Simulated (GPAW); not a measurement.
Crystal: SnS2 (Berndtite-2T).

```xyz
3
Lattice="3.6390 0.0000 0.0000 -1.8195 3.1515 0.0000 0.0000 0.0000 5.8680" Properties=species:S:1:pos:R:3 pbc="T T T"
Sn    0.0000    0.0000    0.0000
S     1.8195    1.0505    4.4010
S     0.0000    2.1010    1.4670
```

- Program: GPAW 26.7.0
- Task: relaxation of cell and atoms
- Functional: PBE
- Dispersion: D3(BJ)
- Potentials or basis: GPAW PAW data sets (gpaw-data 1.2.1)
- Cutoff: 600 eV
- Basis: pw
- k mesh: 8 × 8 × 5
- Occupations: fermi-dirac, width 0.05 eV
- Spin: no spin polarisation

At the start: pressure 1.5 GPa; volume 22.43 Å³/atom.

Problem. How do energy, volume and symmetry change on relaxing?

Solution. Over 13 steps the energy falls by 2.6 meV/atom and the volume is 22.47 Å³/atom (+0.2 %); space group P-3m1 (No. 164, to 0.05 Å).

Step by step:
| step | energy change (eV) | largest force (eV/Å) | pressure (GPa) | volume (Å³) |
| --- | --- | --- | --- | --- |
| 1 | 0.0000 | 0.2282 | 1.51 | 67.30 |
| 2 | -0.0030 | 0.1616 | 1.10 | 67.50 |
| 3 | -0.0067 | 0.0063 | 0.05 | 68.05 |
| 4 | -0.0068 | 0.0106 | 0.00 | 68.08 |
| 5 | -0.0072 | 0.0115 | -0.20 | 68.21 |
| 6 | -0.0074 | 0.0048 | -0.20 | 68.21 |
| 7 | -0.0074 | 0.0223 | -0.13 | 68.16 |
| 8 | -0.0075 | 0.0317 | -0.08 | 68.10 |
| 9 | -0.0076 | 0.0443 | 0.01 | 67.96 |
| 10 | -0.0076 | 0.0492 | 0.11 | 67.72 |
| 11 | -0.0077 | 0.0359 | 0.14 | 67.47 |
| 12 | -0.0078 | 0.0129 | 0.07 | 67.38 |
| 13 | -0.0078 | 0.0011 | 0.01 | 67.41 |

Final structure:
```
Sn S
1.0
     3.66472    0.00000    0.00000
    -1.83236    3.17374    0.00000
     0.00000    0.00000    5.79607
Sn S
1 2
Direct
  0.00000 0.00000 0.00000
  0.66667 0.33333 0.74526
  0.33333 0.66667 0.25474
```

Caveat: the real-space grid changes only in steps as the cell moves.

The PBE+D3(BJ) cell relaxation behind this (3 atoms in its input) needed 7.5 min on one thread of Arm Neoverse V1. The host was shared with other jobs, which can slow a run.
